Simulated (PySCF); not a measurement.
**C6H6O: a look at the electrons**

Aim: take C6H6O and treat its π system by CASSCF and NEVPT2, localise its valence orbitals and compute its lowest excited states.

Program: PySCF 2.14.0. Level of theory: levels as typed in each script, gas phase, geometry from GFN2-xTB. These are calculated values, not measurements.

## Step 1: The starting structure

SMILES `Oc1ccccc1`, 13 atoms, charge 0, spin multiplicity 1.

Bond lengths: O1–C2 1.361 Å, O1–H8 0.965 Å, C2–C3 1.391 Å, C2–C7 1.389 Å, C3–C4 1.381 Å, C3–H9 1.078 Å, C4–C5 1.386 Å, C4–H10 1.080 Å, C5–C6 1.383 Å, C5–H11 1.079 Å, C6–C7 1.384 Å, C6–H12 1.080 Å, C7–H13 1.083 Å. Angles: C2–O1–H8 109.8°, O1–C2–C3 118.2°, O1–C2–C7 122.1°, C3–C2–C7 119.7°, C2–C3–C4 119.8°, C2–C3–H9 118.7°, C4–C3–H9 121.5°, C3–C4–C5 120.5°, C3–C4–H10 119.5°, C5–C4–H10 120.0°, C4–C5–C6 119.7°, C4–C5–H11 120.2°, C6–C5–H11 120.1°, C5–C6–C7 120.3°, C5–C6–H12 120.2°, C7–C6–H12 119.5°, C2–C7–C6 120.0°, C2–C7–H13 119.7° and more.

As a file:

```mol
C6H6O
  3D, bonds by distance, orders not assigned

 13 13  0  0  0  0  0  0  0  0999 V2000
   -2.2941   -0.1141    0.0000 O   0  0
   -0.9351   -0.0341    0.0000 C   0  0
   -0.2060   -1.2193    0.0000 C   0  0
    1.1742   -1.1769    0.0000 C   0  0
    1.8403    0.0382    0.0000 C   0  0
    1.1151    1.2164    0.0000 C   0  0
   -0.2681    1.1848    0.0000 C   0  0
   -2.6731    0.7731    0.0000 H   0  0
   -0.7403   -2.1560    0.0000 H   0  0
    1.7345   -2.1000    0.0000 H   0  0
    2.9192    0.0662    0.0000 H   0  0
    1.6251    2.1686    0.0000 H   0  0
   -0.8353    2.1071    0.0000 H   0  0
  1  2  8  0
  2  3  8  0
  3  4  8  0
  4  5  8  0
  5  6  8  0
  6  7  8  0
  1  8  8  0
  3  9  8  0
  4 10  8  0
  5 11  8  0
  6 12  8  0
  7 13  8  0
  2  7  8  0
M  END
```

## Step 2: The π active space (cc-pvdz)

input.py

```python
import numpy as np
from pyscf import gto, scf, dft, mcscf, mrpt
from pyscf.mcscf import avas

def solve(mol, dm0=None, hcore=None):
    mf = scf.ROHF(mol) if mol.spin else scf.RHF(mol)
    mf = mf.density_fit(auxbasis='def2-universal-jkfit')
    mf.conv_tol, mf.max_cycle = 1e-8, 80
    if hcore is not None:
        mf.get_hcore = lambda *args: hcore
    mf.kernel(dm0)
    if not mf.converged:
        mf = mf.newton().run(mf.mo_coeff, mf.mo_occ, max_cycle=30)
    assert mf.converged, 'SCF not converged'
    return mf

mol = gto.M(atom='''
O     -2.29411    -0.11411     0.00000
C     -0.93509    -0.03413     0.00000
C     -0.20604    -1.21930     0.00000
C      1.17423    -1.17693     0.00000
C      1.84031     0.03818     0.00000
C      1.11514     1.21638     0.00000
C     -0.26809     1.18480     0.00000
H     -2.67312     0.77310     0.00000
H     -0.74031    -2.15600     0.00000
H      1.73450    -2.10005     0.00000
H      2.91923     0.06617     0.00000
H      1.62513     2.16856     0.00000
H     -0.83525     2.10709     0.00000
''', basis='cc-pvdz', charge=0, spin=0, verbose=4)
mf = solve(mol)
ncas, nel, orbs = avas.avas(mf, ['C 2pz', 'O 2pz'], threshold=0.5, openshell_option=3)
print('active space', nel, ncas)
assert 2 <= ncas <= 10, 'active space too large or empty'
mc = mcscf.CASSCF(mf, ncas, nel)
mc.natorb, mc.max_cycle_macro = True, 60
mc.fix_spin_(ss=mol.spin / 2 * (mol.spin / 2 + 1))
mc.kernel(orbs)
occ = mc.mo_occ[mc.ncore:mc.ncore + ncas]
print('natural occupations', occ.round(4))
e2 = mrpt.NEVPT(mc).kernel()
out = dict(c=mc.mo_coeff[:, mc.ncore:mc.ncore + ncas], occ=occ, e=mc.e_tot, e2=e2, ehf=mf.e_tot, ok=mc.converged, nel=nel, w0=abs(mc.ci).max() ** 2, dm=mc.make_rdm1())
# the other spin state at the same geometry
other = mol.copy().set(spin=2).build()
mo = scf.ROHF(other).density_fit(auxbasis='def2-universal-jkfit').run()
na = (nel + other.spin) // 2
m2 = mcscf.CASSCF(mo, ncas, (na, nel - na))
m2.natorb = True
m2.fix_spin_(ss=other.spin / 2 * (other.spin / 2 + 1))
m2.kernel(mc.mo_coeff)
e2o = mrpt.NEVPT(m2).kernel()
print('other state above this one / eV: CASSCF', (m2.e_tot - mc.e_tot) * 27.211386, 'NEVPT2', (m2.e_tot + e2o - mc.e_tot - e2) * 27.211386)
np.savez('result.npz', eo=m2.e_tot, e2o=e2o, oko=m2.converged, occo=m2.mo_occ[mc.ncore:mc.ncore + ncas], co=m2.mo_coeff[:, mc.ncore:mc.ncore + ncas], **out)
```

Command:

```console
$ OMP_NUM_THREADS=1 python input.py
```

## Step 4: Localised orbitals (B3LYP/def2-svpd)

input.py

```python
import numpy as np
from pyscf import gto, scf, dft, lo
from pyscf.data.elements import chemcore

def solve(mol, dm0=None, hcore=None):
    mf = (dft.UKS if mol.spin else dft.RKS)(mol, xc='b3lyp')
    mf.grids.level = 3
    mf = mf.density_fit(auxbasis='def2-universal-jkfit')
    mf.conv_tol, mf.max_cycle = 1e-8, 80
    if hcore is not None:
        mf.get_hcore = lambda *args: hcore
    mf.kernel(dm0)
    if not mf.converged:
        mf = mf.newton().run(mf.mo_coeff, mf.mo_occ, max_cycle=30)
    assert mf.converged, 'SCF not converged'
    return mf

mol = gto.M(atom='''
O     -2.29411    -0.11411     0.00000
C     -0.93509    -0.03413     0.00000
C     -0.20604    -1.21930     0.00000
C      1.17423    -1.17693     0.00000
C      1.84031     0.03818     0.00000
C      1.11514     1.21638     0.00000
C     -0.26809     1.18480     0.00000
H     -2.67312     0.77310     0.00000
H     -0.74031    -2.15600     0.00000
H      1.73450    -2.10005     0.00000
H      2.91923     0.06617     0.00000
H      1.62513     2.16856     0.00000
H     -0.83525     2.10709     0.00000
''', basis='def2-svpd', charge=0, spin=0, verbose=4)
mf = solve(mol)
occ_all = mf.mo_coeff[:, mf.mo_occ > 0]
occ = occ_all[:, chemcore(mol):]
loc = lo.ibo.ibo(mol, occ, iaos=lo.iao.iao(mol, occ_all))
fock, s = mf.get_fock(), mf.get_ovlp()
ortho = lo.orth_ao(mol, 'meta_lowdin')
ortho = lo.vec_lowdin(lo.iao.iao(mol, occ_all), s)
labels = lo.iao.reference_mol(mol).ao_labels(fmt=None)
vir = lo.vvo.livvo(mol, occ_all, mf.mo_coeff[:, mf.mo_occ == 0])
both = np.hstack([loc, vir])
p = (ortho.T @ s @ both) ** 2
pop = np.array([p[[l[0] == a for l in labels]].sum(0) for a in range(mol.natm)])
spd = np.array([[p[[l[0] == a and l[2][-1] == k for l in labels]].sum(0) for k in 'spd'] for a in range(mol.natm)])
eps = np.einsum('pi,pq,qi->i', both, fock, both)
for i in np.argsort(eps):
    top = np.argsort(-pop[:, i])[:3]
    print('%3d %s %9.4f Eh ' % (i + 1, 'occ' if i < loc.shape[1] else 'vir', eps[i]), '  '.join('%s%d %.3f' % (mol.atom_symbol(a), a + 1, pop[a, i]) for a in top))
np.savez('result.npz', c=both, nocc=loc.shape[1], pop=pop, spd=spd, eps=eps, e=mf.e_tot)
```

## Step 6: Excited states (LC-wPBE/6-31+g*)

input.py

```python
import numpy as np
from pyscf import gto, scf, dft, tdscf
from pyscf.scf import atom_ks, atom_hf
from scipy.linalg import block_diag

def solve(mol, dm0=None, hcore=None):
    mf = (dft.UKS if mol.spin else dft.RKS)(mol, xc='lc_wpbe')
    mf.grids.level = 3
    mf = mf.density_fit(auxbasis='def2-universal-jkfit')
    mf.conv_tol, mf.max_cycle = 1e-8, 80
    if hcore is not None:
        mf.get_hcore = lambda *args: hcore
    mf.kernel(dm0)
    if not mf.converged:
        mf = mf.newton().run(mf.mo_coeff, mf.mo_occ, max_cycle=30)
    assert mf.converged, 'SCF not converged'
    return mf

mol = gto.M(atom='''
O     -2.29411    -0.11411     0.00000
C     -0.93509    -0.03413     0.00000
C     -0.20604    -1.21930     0.00000
C      1.17423    -1.17693     0.00000
C      1.84031     0.03818     0.00000
C      1.11514     1.21638     0.00000
C     -0.26809     1.18480     0.00000
H     -2.67312     0.77310     0.00000
H     -0.74031    -2.15600     0.00000
H      1.73450    -2.10005     0.00000
H      2.91923     0.06617     0.00000
H      1.62513     2.16856     0.00000
H     -0.83525     2.10709     0.00000
''', basis='6-31+g*', charge=0, spin=0, verbose=4)
mf = solve(mol)
td = mf.TDA()
td.nstates, td.singlet, td.conv_tol = 6, True, 1e-5
td.kernel()
td.analyze()
x, y = np.array([p[0] for p in td.xy]), np.array([p[1] + 0 * p[0] for p in td.xy])
f, mu = td.oscillator_strength(), td.transition_dipole()
nto = [td.get_nto(state=i + 1, verbose=4) for i in range(len(td.e))]
# spherically averaged free atoms, for the promolecule
atm = atom_ks.get_atm_nrks(mol, xc='lc_wpbe')
pro = block_diag(*[(atm[a[0]][2] * atm[a[0]][3]) @ atm[a[0]][2].T for a in mol._atom])
np.savez('result.npz', e=td.e, f=f, ok=td.converged, w=[n[0] for n in nto], nto=[n[1] for n in nto], x=x, y=y, c=mf.mo_coeff, occ=mf.mo_occ, eps=mf.mo_energy, pro=pro, mu=mu)
```

(Steps that only read results are left out.)

Before running it: what results should come out? Wanted: triplet less singlet, CASSCF and NEVPT2; weight of the leading determinant; lowest singlet excitation.

As calculated:

| quantity | value |
| --- | --- |
| triplet less singlet, CASSCF and NEVPT2 (cc-pvdz) | +4.01 and +4.46 eV |
| weight of the leading determinant | 0.89 |
| localised occupied orbitals above −45 eV (B3LYP/def2-svpd) | 18 |
| lowest singlet excitation (LC-wPBE/6-31+g*) | 5.53 eV |

In words: The geometry was not optimised at these levels.

**Sources of the measured values.**

Phenol, $\mathrm{C_6H_5OH}$, is a planar molecule in which a hydroxyl group is bound to a benzene ring, its oxygen lone pair partly conjugated with the ring, and its infrared bands divide into O–H, C–O, C–H and ring motions.

The O–H stretch of the monomer lies at $3657\ \mathrm{cm^{-1}}$ in a supersonic jet, a value quoted from earlier work [2]. It is found at $3655\ \mathrm{cm^{-1}}$ both in solid neon at 4 K [2] and in the vapour at 298 K and 100 mTorr, by transmission FTIR [1]. For the isolated cold molecule the jet value is the better reference, since it is free of the matrix shift and of most thermal broadening. A harmonic calculation should lie above it by some 4 to 5 %, because the O–H stretch is strongly anharmonic.

The same vapour spectrum gives the C–O stretch at $1261\ \mathrm{cm^{-1}}$ and ring stretching and torsional modes at 1471, 1502 and $1610\ \mathrm{cm^{-1}}$ [1]. The highest of four aromatic C–H stretching bands is at $3091\ \mathrm{cm^{-1}}$ [1].

A band at $1344\ \mathrm{cm^{-1}}$ is assigned to the O–H bend, and bands at 1130 and $1182\ \mathrm{cm^{-1}}$ to in-plane C–H deformation [1]. These labels are less secure than the others: O–H bending mixes with ring and C–H motion, and the usual assignment puts its larger share in the band near $1180\ \mathrm{cm^{-1}}$. The $1130\ \mathrm{cm^{-1}}$ position is also unusual, as the nearest C–H deformation is normally placed somewhat higher. Computed modes in this region are better matched by their displacements and intensities than by name.

Sources

[1] "Heterogeneous Reactions of Phenol on Different Components of Mineral Dust Aerosol: Formation of Oxidized Organic and Nitro-Phenolic Compounds" (2024, doi:10.1021/acsestair.3c00042)
[2] "Self-Association and Microhydration of Phenol: Identification of Large-Amplitude Hydrogen Bond Librational Modes" (2024, doi:10.3390/molecules29133012)

Cost: 3 timed runs behind this (inputs of 13 atoms) took 18 s to 3.2 min of wall time each, on one thread of Intel Xeon 6975P-C (Granite Rapids). The hosts were shared, so the times are rough.
